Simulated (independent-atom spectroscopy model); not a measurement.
# Rb₂PbO₃: ion backscattering

Material: Rb₂PbO₃, density 5.798 g/cm³ (from a cell in the Crystallography Open Database). Calculated for a thin film: kinematic factor at the mean atomic weight, Rutherford cross section in the laboratory frame with L'Ecuyer screening, area = atoms × cross section. Energy loss, isotope splitting and nuclear resonances are left out, resolution is ideal, and atoms about as light as the ion give no peak.

Input settings:

```yaml
task: "rbs"
elements: ["Rb", "Pb", "O"]
counts: [2, 1, 3]
density: 5.798   # g/cm^3
ion: "He"
ion_energy: 2.0   # MeV
scattering_angle: 160   # deg
```

Conditions: 2 MeV ⁴He ions, scattering angle 160°.

| energy (keV) | assignment | relative intensity | kinematic factor | cross section (b/sr) |
| --- | --- | --- | --- | --- |
| 742 | O | 2.6 | 0.3708 | 0.0780 |
| 1668 | Rb | 41.1 | 0.8338 | 1.87 |
| 1856 | Pb | 100.0 | 0.9278 | 9.09 |

**Question.** How do the shares of the listed intensity compare with the atomic fractions?

**Answer.** Pb: 69.6 % of the intensity, 16.7 % of the atoms; Rb: 28.6 % of the intensity, 33.3 % of the atoms; O: 1.8 % of the intensity, 50.0 % of the atoms. The Rutherford cross section grows roughly as Z².
